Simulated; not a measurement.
# Coordination and H-2 quadrupole coupling in H2SeO4

Cell: a computed structure from the Materials Project (it need not be an observed phase), taken as it stands.

Space group P2_12_12_1 (No. 19); a = 4.5883, b = 8.1535, c = 8.4104 Å.

| site | Wyckoff | site symmetry | x | y | z |
| --- | --- | --- | --- | --- | --- |
| H1 | 4a | 1 | 0.1908 | 0.2745 | 0.2948 |
| H5 | 4a | 1 | 0.7348 | 0.5427 | 0.4941 |
| Se | 4a | 1 | 0.1821 | 0.5404 | 0.3782 |
| O13 | 4a | 1 | 0.8404 | 0.1407 | 0.6730 |
| O16 | 4a | 1 | 0.9675 | 0.1279 | 0.2742 |
| O19 | 4a | 1 | 0.5544 | 0.1397 | 0.0364 |
| O23 | 4a | 1 | 0.5757 | 0.5198 | 0.0124 |

One atom of each set is listed.

Computed with an electronic-structure code: DFT, r2SCAN, plane waves and PAW, scalar-relativistic, 500 eV cutoff, Γ-centred 5×3×3 k-points, Fermi–Dirac smearing 0.02 eV.

Q(H-2) = 2.858 mb.

Q: Rank these H sites by |C_Q|, smallest first.
A. H1: 1 O at 1.01 Å; also 1 O at 1.58 Å
B. H5: 1 O at 1.02 Å; also 1 O at 1.57 Å

A: B (0.159 MHz, η = 0.17), A (0.177 MHz, η = 0.17).

At H5 and H1 V_zz points along its bond to O (within 1°) in each case.

The largest force is 0.4 eV/Å, so the atoms aren't at the calculated equilibrium and relaxing them would move these values.

Time and hardware: the run behind this (28 atoms in its input) took 1.8 min (wall time) on one thread of Intel Xeon Platinum 8488C (Sapphire Rapids). Command: `dft run input.yaml --threads 1 --pin off --max-ram 2560MiB --backend cpu --events-out ev --progress --plain --runs-dir out`. The host was shared, and the program was a development build.
